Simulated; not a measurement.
Start of a relaxation, 1 pyridine a cell, inverted, over a bridge In-P site (InP, F-43m (No. 216), (1 1 1) face):

```yaml
crystal:
  lattice:
    - [8.33479, 0.00000, 0.00000]
    - [-4.16740, 7.21814, 0.00000]
    - [0.00000, 0.00000, 26.55363]
  atoms:
    - { symbol: P, position: [0.50000, 0.00000, 0.30128] }
    - { symbol: P, position: [0.50000, 0.50000, 0.30128] }
    - { symbol: P, position: [0.00000, 0.00000, 0.30128] }
    - { symbol: P, position: [0.00000, 0.50000, 0.30128] }
    - { symbol: In, position: [0.16667, 0.83333, 0.33331] }
    - { symbol: In, position: [0.16667, 0.33333, 0.33331] }
    - { symbol: In, position: [0.66667, 0.83333, 0.33331] }
    - { symbol: In, position: [0.66667, 0.33333, 0.33331] }
    - { symbol: P, position: [0.66667, 0.83333, 0.43911] }
    - { symbol: P, position: [0.66667, 0.33333, 0.43911] }
    - { symbol: P, position: [0.16667, 0.83333, 0.43911] }
    - { symbol: P, position: [0.16667, 0.33333, 0.43911] }
    - { symbol: In, position: [0.33333, 0.66667, 0.45927] }
    - { symbol: In, position: [0.33333, 0.16667, 0.45927] }
    - { symbol: In, position: [0.83333, 0.66667, 0.45927] }
    - { symbol: In, position: [0.83333, 0.16667, 0.45927] }
    - { symbol: C, position: [0.22828, 0.24614, 0.62610] }
    - { symbol: C, position: [0.31926, 0.26233, 0.58060] }
    - { symbol: C, position: [0.50071, 0.29461, 0.58138] }
    - { symbol: N, position: [0.58689, 0.30995, 0.62610] }
    - { symbol: C, position: [0.50071, 0.29461, 0.67083] }
    - { symbol: C, position: [0.31925, 0.26232, 0.67161] }
    - { symbol: H, position: [0.08773, 0.22112, 0.62610] }
    - { symbol: H, position: [0.25000, 0.25000, 0.54513] }
    - { symbol: H, position: [0.57299, 0.30747, 0.54645] }
    - { symbol: H, position: [0.57299, 0.30747, 0.70577] }
    - { symbol: H, position: [0.25000, 0.25000, 0.70708] }
```

All numbers below come from DFT PBE+D3(BJ), scalar-relativistic, plane waves, PAW. Cutoff 420 eV; k points 2×2×1 on the computed 27-atom cell (Γ-centred); Gaussian smearing, width 0.05 eV; no spin polarisation. The cell repeats along c with a dipole correction in the vacuum.

Atoms 1, 2, 3, 4, 5, 6, 7, 8 (counted from 1) are held. The cell is fixed. Force threshold 0.04 eV/Å.

```
step E − E_final (eV) largest force (eV/Å)
   1             0.579                 2.147
   2             0.409                 0.578
   3             0.378                 0.138
   4             0.370                 0.088
   5             0.361                 0.076
   6             0.359                 0.063
   7             0.356                 0.068
   8             0.355                 0.170
   9             0.353                 0.077
  10             0.352                 0.015
  11             0.341                 0.104
  12             0.315                 0.231
  13             0.260                 0.216
  14             0.282                 0.333
  15             0.238                 0.072
  16             0.235                 0.034
  17             0.231                 0.054
  18             0.272                 0.313
  19             0.228                 0.036
  20             0.225                 0.050
  21             0.222                 0.090
  22             0.220                 0.188
  23             0.215                 0.149
  24             0.207                 0.097
  25             0.200                 0.083
  26             0.195                 0.148
  27             0.188                 0.173
  28             0.177                 0.108
  29             0.165                 0.072
  30             0.154                 0.080
```

Q: What is the final structure?

A:
```yaml
crystal:
  lattice:
    - [8.33479, 0.00000, 0.00000]
    - [-4.16740, 7.21814, 0.00000]
    - [0.00000, 0.00000, 26.55363]
  atoms:
    - { symbol: P, position: [0.50000, 0.00000, 0.30128] }
    - { symbol: P, position: [0.50000, 0.50000, 0.30128] }
    - { symbol: P, position: [0.00000, 0.00000, 0.30128] }
    - { symbol: P, position: [0.00000, 0.50000, 0.30128] }
    - { symbol: In, position: [0.16667, 0.83333, 0.33331] }
    - { symbol: In, position: [0.16667, 0.33333, 0.33331] }
    - { symbol: In, position: [0.66667, 0.83333, 0.33331] }
    - { symbol: In, position: [0.66667, 0.33333, 0.33331] }
    - { symbol: P, position: [0.67877, 0.85611, 0.43634] }
    - { symbol: P, position: [0.68026, 0.31751, 0.43542] }
    - { symbol: P, position: [0.16469, 0.83185, 0.43851] }
    - { symbol: P, position: [0.14048, 0.31940, 0.43479] }
    - { symbol: In, position: [0.33833, 0.65916, 0.44686] }
    - { symbol: In, position: [0.34072, 0.17911, 0.44800] }
    - { symbol: In, position: [0.81823, 0.65584, 0.44891] }
    - { symbol: In, position: [0.83438, 0.16531, 0.49131] }
    - { symbol: C, position: [0.36824, 0.38930, 0.56755] }
    - { symbol: C, position: [0.55693, 0.51495, 0.57314] }
    - { symbol: C, position: [0.67761, 0.44554, 0.57932] }
    - { symbol: N, position: [0.62263, 0.26427, 0.58032] }
    - { symbol: C, position: [0.44098, 0.14499, 0.57432] }
    - { symbol: C, position: [0.30893, 0.19989, 0.56778] }
    - { symbol: H, position: [0.26820, 0.43594, 0.56233] }
    - { symbol: H, position: [0.61059, 0.66414, 0.57258] }
    - { symbol: H, position: [0.82653, 0.54038, 0.58364] }
    - { symbol: H, position: [0.39881, 0.99783, 0.57454] }
    - { symbol: H, position: [0.16261, 0.09679, 0.56342] }
```

The end is the local minimum or symmetric point that this start leads to. The slab is only 4.3 Å thick, so the energy isn't converged with thickness.

Wall times: PBE+D3(BJ) cell relaxation (2 atoms), 3.2 s; PBE+D3(BJ) relaxation (2 runs, 16 to 27 atoms), 24 s to 16 min each. They ran on 4 threads of Arm Neoverse V1 or Arm Neoverse V2. Launch command of the longest: `dft run input.yaml --threads 4 --pin off --max-ram 10240MiB --backend cpu --events-out ev --progress --plain --runs-dir out`. The times give a sense of scale, and aren't a controlled comparison. The hosts were shared, so the times are rough. The program was a development build.
